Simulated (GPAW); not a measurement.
**MgS (Niningerite): equation of state with r2SCAN**

The system is MgS (Niningerite).

```
CELL_PARAMETERS angstrom
0.00000 2.60165 2.60165
2.60165 0.00000 2.60165
2.60165 2.60165 0.00000
ATOMIC_POSITIONS crystal
S 0.50000 0.50000 0.50000
Mg 0.00000 0.00000 0.00000
```

- Program: GPAW 26.7.0
- Task: equation of state
- Functional: r2SCAN
- Potentials or basis: GPAW PAW data sets (gpaw-data 1.2.1)
- Cutoff: 800 eV
- Basis: pw
- k mesh: 9 × 9 × 9
- Occupations: fermi-dirac, width 0.05 eV
- Spin: no spin polarisation

The equilibrium volume is 17.65 Å³/atom (rough: see the caveat) and the bulk modulus is 80 GPa (rough).

Energy against volume, from the lowest point:
| volume (Å³/atom) | energy (meV/atom) |
| --- | --- |
| 16.553 | 18.88 |
| 16.905 | 8.42 |
| 17.257 | 2.30 |
| 17.609 | 0.00 |
| 17.962 | 1.33 |
| 18.314 | 5.87 |
| 18.666 | 13.30 |

It took 7.6 min on 1 thread of Arm Neoverse V2 (shared host), peak memory 0.56 GiB.

Caveat: the PAW data sets were made with another functional, which shifts forces and pressure a little.
